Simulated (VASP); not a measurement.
Write the native input for VASP 6.6.1 that does the following.

- Task: relaxation of cell and atoms
- Functional: PBE
- Dispersion: D3(BJ)
- Potentials or basis: VASP PAW PBE potentials, release 64 (Te, W_sv)
- Cutoff: 600 eV
- k mesh: 9 × 9 × 2
- Occupations: gaussian, width 0.02 eV
- Spin: no spin polarisation
- Dipole correction: no
- Further INCAR settings: ALGO = Fast; EDIFF = 1e-06; IBRION = 2; EDIFFG = -0.005; NSW = 100; ISIF = 3

The structure of Te2W lies in POSCAR:

```
Te2W
1.0
    3.4998763255      0.0000000000      0.0000000000
   -1.7499381628      3.0309818080      0.0000000000
    0.0000000000      0.0000000000     13.7432108610
Te W
4 2
Direct
    0.3333333333      0.6666666667      0.8828349684
    0.6666666667      0.3333333333      0.1171650316
    0.6666666667      0.3333333333      0.3828349684
    0.3333333333      0.6666666667      0.6171650316
    0.3333333333      0.6666666667      0.2500000000
    0.6666666667      0.3333333333      0.7500000000
```

Measurements of this composition are mostly on another form, of space group No. 31.

These files were run (other wordings do the same):

INCAR

```
ALGO = Fast
EDIFF = 1E-6
EDIFFG = -0.005
ENCUT = 600
GGA = PE
IBRION = 2
ISIF = 3
ISMEAR = 0
IVDW = 12
LASPH = T
LCHARG = F
LREAL = F
LWAVE = F
NELM = 100
NSW = 100
PREC = Accurate
SIGMA = 0.02
```

KPOINTS

```
k-points
0
Gamma
  9 9 2
```

Potentials or basis: VASP PAW PBE potentials, release 64 (Te, W_sv).

Command:

```sh
$ cat potpaw_PBE.64/Te/POTCAR potpaw_PBE.64/W_sv/POTCAR > POTCAR
$ mpirun -np 1 vasp_std > vasp.out
```

It gave:

| Property | Result |
| --- | --- |
| Energy gained by relaxing | 0.0 meV/atom |
| Ionic steps | 4 |
| Pressure after relaxing | 0.0 GPa |
| Largest force after relaxing | 0.004 eV/Å |
| Band gap on the k mesh | 0.79 eV, indirect (least direct gap 1.07 eV) |
| Dispersion energy per atom | -0.548 eV |

Caveat: spin-orbit coupling is left out, which moves the levels of the heavy elements; an odd mesh through Γ misses points on the zone boundary, where band edges often lie.

Wall time 3.4 min on 1 thread of Intel(R) Xeon(R) 6975P-C (Granite Rapids) (shared host), peak memory 0.38 GiB.
